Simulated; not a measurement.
# WCl6 with Sb replacing W: field gradients at two levels of theory

Cell: a supercell of WCl6 (space group R-3) built from a COD entry, with the ions relaxed around the defect (PBE).

Space group R-3:H (No. 148); a = 12.1760, c = 16.6800 Å, γ = 120.00°.

```csv
site,Wyckoff,site symmetry,x,y,z
Sb,3a,-3.,0.0000,0.0000,0.0000
W,9e,-1,0.1667,0.8333,0.3333
Cl5,18f,1,0.1645,0.9865,0.4133
Cl6,18f,1,0.6659,0.4940,0.4167
Cl7,18f,1,0.8288,0.8194,0.7447
Cl8,18f,1,0.6610,0.9830,0.4140
```

One atom of each set is listed; the run and its k-mesh use a cell of 28 atoms with edges of 8.96, 8.96, 8.96 Å.

First run. The numbers come from a DFT calculation (PBE, plane waves and PAW, scalar-relativistic, 420 eV cutoff, Γ-centred 2×2×2 k-points, Fermi–Dirac smearing 0.01 eV, cell charge -1).

```tsv
site	V_zz (10²¹ V/m²)	η
Sb	-0.059	0.00
W	4.25	0.03
Cl5	10.31	0.07
Cl6	25.6	0.02
Cl7	9.31	0.11
Cl8	9.39	0.14
```

Second run. The same atoms and settings, except that the functional is r2SCAN and the cutoff is 500 eV.

Q: Given the first result, estimate the second.

A: 

```tsv
site	V_zz	η	change of V_zz
Sb	-0.040	0.00	+0.02
W	4.23	0.02	-0.02
Cl5	10.66	0.06	+0.35
Cl6	25.3	0.02	-0.33
Cl7	9.70	0.10	+0.39
Cl8	9.77	0.13	+0.38
```

The largest change of V_zz is on Cl7, from 9.31 to 9.70. In per cent, |V_zz| changes by 0 on W, -1 to +4 on Cl (all sites that start above 0.5).

The defect repeats with the cell of 28 atoms, so it feels its images: sites between two images don't show the values beside a lone defect, and zeros or small values of η there can come from the images' arrangement. Cl and W carry a gradient in the pure host already, so the values there aren't the defect's effect alone. The relaxation keeps the site symmetry -3 of the start, so the impurity can't leave its site; a start off the site could end lower. A uniform background compensates the cell's charge. Without spin–orbit coupling the gradients at and beside W can be off by some per cent, at some sites by more.
For the first run: With these PAW files V_zz is typically within 2 to 3 % of all-electron values, but misses above 10 % occur on Sb.

Time and hardware: of two timed runs behind this (inputs of 28 atoms), the shorter took 1.8 min of wall time and the longer 2.1 min, on one thread of Arm Neoverse V1. Launch command: `dft run input.yaml --threads 1 --pin off --max-ram 3072MiB --backend cpu --events-out ev --progress --plain --runs-dir out`. The machines were shared with other jobs. The program was a development build.
